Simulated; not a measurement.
**CsCaF₃ in 5 trial structures**

CsCaF₃ was placed in 5 structures, taken from a database of computed structures, borrowed from other compounds or built from prototypes, and relaxed with PBEsol and then r2SCAN+rVV10, symmetry kept. Energies are static, from a final single point; gaps are the least over its mesh and special points. Computed values for non-magnetic cells; some structures come from databases, others from prototypes and may be hypothetical.

| start | ends in | volume (Å³/atom) | energy, r2SCAN+rVV10 (meV/atom) | gap, r2SCAN+rVV10 (eV) | shaken (PBEsol) |
| --- | --- | --- | --- | --- | --- |
| cubic perovskite | Pm-3m | 18.11 | 0 | 8.08 | returns (10 atoms) |
| database cell Pm-3m (5 atoms) | Pm-3m | 18.11 | 0 | 8.08 | returns (10 atoms) |
| NaFeF3 type (No. 63) | Cmcm | 18.74 | 88 | 7.52 | not tested |
| KNbO3 type (No. 160) | Pm-3m | 18.11 | 0 | 8.08 | returns (10 atoms) |
| NaNbO3 type (No. 148) | R-3 | 20.72 | 97 | 6.82 | not tested |

Energies count from the lowest cell; the last column tells what a randomly displaced small cell does when relaxed without symmetry, which tests only the distortions that fit it.

Of the symmetric cells the lowest is the one started from database cell Pm-3m (5 atoms), which ends in Pm-3m (No. 221), 88 meV an atom below the next (NaFeF3 type (No. 63)). Other structures, not tried here, could lie lower.

The start from KNbO3 type (No. 160), cubic perovskite relaxes into the same structure as database cell Pm-3m (5 atoms).

The cells in order of energy (the first three):
- database cell Pm-3m (5 atoms): Pm-3m, 18.11 Å³ an atom. Around Cs lie 12 F at 3.18 Å; around Ca lie 6 F at 2.25 Å; around F lie 2 Ca at 2.25 Å and 4 Cs at 3.18 Å.
- NaFeF3 type (No. 63): Cmcm, 18.74 Å³ an atom. Cs is surrounded by 8 F at 2.96–3.05 Å; Ca is surrounded by 6 F at 2.24–2.29 Å; F is surrounded by 2 Ca at 2.24 Å and 2 Cs at 2.99 Å; F is surrounded by 2 Ca at 2.29 Å and 3 Cs at 2.96–3.05 Å.
- NaNbO3 type (No. 148): R-3, 20.72 Å³ an atom. Around Cs lie 6 F at 2.90–3.05 Å; around Ca lie 6 F at 2.25–2.27 Å; around F lie 2 Ca at 2.25–2.27 Å and 2 Cs at 2.90–3.05 Å.

The lowest symmetric cell:
```
Cs Ca F
1.0
     4.49039    0.00000    0.00000
     0.00000    4.49039    0.00000
     0.00000    0.00000    4.49039
Cs Ca F
1 1 3
Direct
  0.00000 0.00000 0.00000
  0.50000 0.50000 0.50000
  0.00000 0.50000 0.50000
  0.50000 0.00000 0.50000
  0.50000 0.50000 0.00000
```

Spin-orbit coupling is left out.

Wall time of the runs with 5 to 10 atoms in the input: r2SCAN+rVV10 single point (5 runs), 6 to 29 s each; PBEsol relaxation (8 runs), 6.2 to 97 s each; r2SCAN+rVV10 relaxation (5 runs), 13 to 84 s each. They ran on 2 to 4 threads of various Arm Neoverse and Intel Xeon processors. Launch command of the longest: `dft run input.yaml --threads 2 --pin off --max-ram 2211MiB --backend cpu --events-out ev --progress --plain --runs-dir out`. Each time covers all that its run computed. The hosts were shared, and the program was a development build.
